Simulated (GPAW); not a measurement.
# SiC (Moissanite 3C) (F-43m) in GPAW: further runs, part 3 of 3

GPAW 26.7.0.

## (5) RPA correlation energy, PBE

run.py

```python
import numpy as np
from ase import Atoms
from ase.units import Bohr, Ha
from gpaw import GPAW, PW
from gpaw.hybrids.energy import non_self_consistent_energy
from gpaw.xc.rpa import RPACorrelation

atoms = Atoms(['Si', 'C'],
              cell=[[0.0, 2.179, 2.179],
                    [2.179, 0.0, 2.179],
                    [2.179, 2.179, 0.0]],
              scaled_positions=[[0.0, 0.0, 0.0],
                                [0.75, 0.75, 0.75]],
              pbc=True)

for x in [1.0]:
    ecuts = np.array([64.0, 80.0, 100])
    a = atoms.copy()
    a.set_cell(atoms.cell * x**(1 / 3), scale_atoms=True)
    calc = GPAW(mode=PW(550),
                xc='PBE',
                kpts={'size': (5, 5, 5), 'gamma': True},
                occupations={'name': 'fermi-dirac', 'width': 0.05},
                nbands=11,
                convergence={'density': 1e-06},
                maxiter=60,
                txt=f'gs-{x:.2f}.txt')
    a.calc = calc
    dft = a.get_potential_energy(force_consistent=True)
    calc.write(f'gs-{x:.2f}.gpw')
    exx = non_self_consistent_energy(calc, 'EXX').sum()
    calc.diagonalize_full_hamiltonian(nbands=int(a.get_volume() / Bohr**3 * (ecuts[-1] / Ha)**1.5 * 2**0.5 / 3 / np.pi**2 * 1.15) + 30)
    calc.write(f'full-{x:.2f}.gpw', mode='all')
    ec = RPACorrelation(f'full-{x:.2f}.gpw', ecut=ecuts, nfrequencies=8, skip_gamma=False, txt=f'rpa-{x:.2f}.txt').calculate()
    slope, ec_inf = np.polyfit(ecuts**-1.5, ec, 1)
    print(f'V = {a.get_volume():.4f} A^3: DFT {dft:.5f}, EXX {exx:.5f}, correlation', *ec.round(5), f'extrapolated {ec_inf:.5f}, total {exx + ec_inf:.5f} eV', flush=True)
```

Potentials or basis: GPAW PAW data sets (gpaw-data 1.2.1), pw.

On the command line:

```bash
$ OMP_NUM_THREADS=1 python run.py
```

The program printed:

```text
Using integrator: PointIntegrator
FrequencyDescriptor(from 0.000+0.021j to 0.000+800.000j eV, 8 points)
Nonperiodic BCs:  [False False False]
Using integrator: PointIntegrator
FrequencyDescriptor(from 0.000+0.021j to 0.000+800.000j eV, 8 points)
Nonperiodic BCs:  [False False False]
Integrating chi0 body.

Symmetries of q_c:
    Direct symmetries (Uq -> q): 24
    Indirect symmetries (TUq -> q): 24
In total 48 allowed symmetries.
[... 33 lines left out ...]
10 groups of equivalent kpoints. 92.0% reduction.

Integral kind: hermitian response function
Integrating chi0 head and wings.

Symmetries of q_c:
    Direct symmetries (Uq -> q): 24
    Indirect symmetries (TUq -> q): 24
In total 48 allowed symmetries.
[... 29 lines left out ...]
  ( 1 -1  0)  ( 1 -1  0)  ( 1  0 -1)  ( 1  0 -1)  ( 1  0  0)  ( 1  0  0)
  ( 1  0 -1)  ( 1  0  0)  ( 1 -1  0)  ( 1  0  0)  ( 1 -1  0)  ( 1  0 -1)
  ( 1  0  0)  ( 1  0 -1)  ( 1  0  0)  ( 1 -1  0)  ( 1  0 -1)  ( 1 -1  0)

10 groups of equivalent kpoints. 92.0% reduction.

Integral kind: hermitian response function wings
Integrating chi0 body.

Symmetries of q_c:
    Direct symmetries (Uq -> q): 24
    Indirect symmetries (TUq -> q): 24
In total 48 allowed symmetries.
[... 33 lines left out ...]
10 groups of equivalent kpoints. 92.0% reduction.

Integral kind: hermitian response function
Integrating chi0 head and wings.

Symmetries of q_c:
    Direct symmetries (Uq -> q): 24
    Indirect symmetries (TUq -> q): 24
In total 48 allowed symmetries.
[... 29 lines left out ...]
  ( 1 -1  0)  ( 1 -1  0)  ( 1  0 -1)  ( 1  0 -1)  ( 1  0  0)  ( 1  0  0)
  ( 1  0 -1)  ( 1  0  0)  ( 1 -1  0)  ( 1  0  0)  ( 1 -1  0)  ( 1  0 -1)
  ( 1  0  0)  ( 1  0 -1)  ( 1  0  0)  ( 1 -1  0)  ( 1  0 -1)  ( 1 -1  0)

10 groups of equivalent kpoints. 92.0% reduction.

Integral kind: hermitian response function wings
Integrating chi0 body.

Symmetries of q_c:
    Direct symmetries (Uq -> q): 24
    Indirect symmetries (TUq -> q): 24
In total 48 allowed symmetries.
[... 33 lines left out ...]
10 groups of equivalent kpoints. 92.0% reduction.

Integral kind: hermitian response function
Integrating chi0 head and wings.

Symmetries of q_c:
    Direct symmetries (Uq -> q): 24
    Indirect symmetries (TUq -> q): 24
In total 48 allowed symmetries.
[... 29 lines left out ...]
  ( 1 -1  0)  ( 1 -1  0)  ( 1  0 -1)  ( 1  0 -1)  ( 1  0  0)  ( 1  0  0)
  ( 1  0 -1)  ( 1  0  0)  ( 1 -1  0)  ( 1  0  0)  ( 1 -1  0)  ( 1  0 -1)
  ( 1  0  0)  ( 1  0 -1)  ( 1  0  0)  ( 1 -1  0)  ( 1  0 -1)  ( 1 -1  0)

10 groups of equivalent kpoints. 92.0% reduction.

Integral kind: hermitian response function wings
Integrating chi0 body.

Symmetries of q_c:
    Direct symmetries (Uq -> q): 4
    Indirect symmetries (TUq -> q): 4
In total 8 allowed symmetries.
[... 92 lines left out ...]
Symmetries of q_c:
    Direct symmetries (Uq -> q): 1
    Indirect symmetries (TUq -> q): 1
In total 2 allowed symmetries.

  ( 1  0  0)  ( 0  1 -1)
  ( 0  1  0)  ( 0  1  0)
  ( 0  0  1)  (-1  1  0)

75 groups of equivalent kpoints. 40.0% reduction.

Integral kind: hermitian response function
Integrating chi0 body.

Symmetries of q_c:
    Direct symmetries (Uq -> q): 1
    Indirect symmetries (TUq -> q): 1
In total 2 allowed symmetries.

  ( 1  0  0)  ( 0  1 -1)
  ( 0  1  0)  ( 0  1  0)
  ( 0  0  1)  (-1  1  0)

75 groups of equivalent kpoints. 40.0% reduction.

Integral kind: hermitian response function
Integrating chi0 body.

Symmetries of q_c:
    Direct symmetries (Uq -> q): 1
    Indirect symmetries (TUq -> q): 1
In total 2 allowed symmetries.

  ( 1  0  0)  ( 0  1 -1)
  ( 0  1  0)  ( 0  1  0)
  ( 0  0  1)  (-1  1  0)

75 groups of equivalent kpoints. 40.0% reduction.

Integral kind: hermitian response function
Integrating chi0 body.
[... 85 lines left out ...]
Symmetries of q_c:
    Direct symmetries (Uq -> q): 2
    Indirect symmetries (TUq -> q): 2
In total 4 allowed symmetries.

  ( 1  0  0)  ( 0  1  0)  (-1  0  1)  ( 0 -1  1)
  ( 0  1  0)  ( 1  0  0)  ( 0 -1  1)  (-1  0  1)
  ( 0  0  1)  ( 0  0  1)  ( 0  0  1)  ( 0  0  1)

45 groups of equivalent kpoints. 64.0% reduction.

Integral kind: hermitian response function
Integrating chi0 body.

Symmetries of q_c:
    Direct symmetries (Uq -> q): 2
    Indirect symmetries (TUq -> q): 2
In total 4 allowed symmetries.

  ( 1  0  0)  ( 0  1  0)  (-1  0  1)  ( 0 -1  1)
  ( 0  1  0)  ( 1  0  0)  ( 0 -1  1)  (-1  0  1)
  ( 0  0  1)  ( 0  0  1)  ( 0  0  1)  ( 0  0  1)

45 groups of equivalent kpoints. 64.0% reduction.

Integral kind: hermitian response function
Integrating chi0 body.

Symmetries of q_c:
    Direct symmetries (Uq -> q): 2
    Indirect symmetries (TUq -> q): 2
In total 4 allowed symmetries.

  ( 1  0  0)  ( 0  1  0)  (-1  0  1)  ( 0 -1  1)
  ( 0  1  0)  ( 1  0  0)  ( 0 -1  1)  (-1  0  1)
  ( 0  0  1)  ( 0  0  1)  ( 0  0  1)  ( 0  0  1)

45 groups of equivalent kpoints. 64.0% reduction.

Integral kind: hermitian response function
Integrating chi0 body.
[... 134 lines left out ...]
35 groups of equivalent kpoints. 72.0% reduction.

Integral kind: hermitian response function
```

rpa-1.00.txt:

```text
Non-self-consistent RPA correlation energy

Atoms                          : CSi
Ground state XC functional     : PBE
Valence electrons              : 8
Number of bands                : 84
Number of spins                : 1
Number of k-points             : 125
Number of irreducible k-points : 10
Number of irreducible q-points : 10

    q: [0.0000 0.0000 0.0000] - weight: 0.008
    q: [0.2000 0.2000 0.0000] - weight: 0.048
    q: [0.2000 0.2000 0.2000] - weight: 0.064
[... 103 lines left out ...]
q = [0.400 0.400 0.400]
E_cut = 64 eV / Bands = 22:
E_c(q) = -7.595 eV
E_cut = 80 eV / Bands = 34:
E_c(q) = -9.156 eV
E_cut = 100 eV / Bands = 46:
E_c(q) = -10.043 eV

==========================================================

Total correlation energy:
    64:   -8.0228 eV
    80:   -9.3350 eV
   100:   -10.2998 eV

Extrapolated energies:
    64 -  80:  -12.636 eV
    80 - 100:  -12.727 eV
```

It took 24 s on 1 thread of Intel Xeon 6975P-C (Granite Rapids), shared host; peak memory 0.21 GiB.

The run converged, but some of its settings lie outside the range that counts as converged, so its numbers aren't taken as properties of the crystal.

What came out:

| Quantity | Value |
| --- | --- |
| Free energy | -14.9356 eV |
| Band gap on the k mesh, mean-field level | 1.80 eV, indirect (least direct gap 4.79 eV) |
| RPA total energy per cell | -9.902 eV |

Caveat: the k mesh is coarse (spacing up to 0.50 Å⁻¹), so the values aren't converged; the long-wavelength limit can be off by a per cent or two; the response cutoff is short for absolute correlation energies; an odd mesh through Γ misses points on the zone boundary, where band edges often lie.

## (6) Comparison with measurements

Step 2. Measured gap of SiC: 2.4 eV (indirect; quoted in “Insight into the structural, elastic and electronic properties of a new orthorhombic 6O-SiC polytype”, 2020, pmc:7200658). This calculation gives 1.74 eV (-0.66 eV). The value is that of r2SCAN, without temperature or zero-point motion.
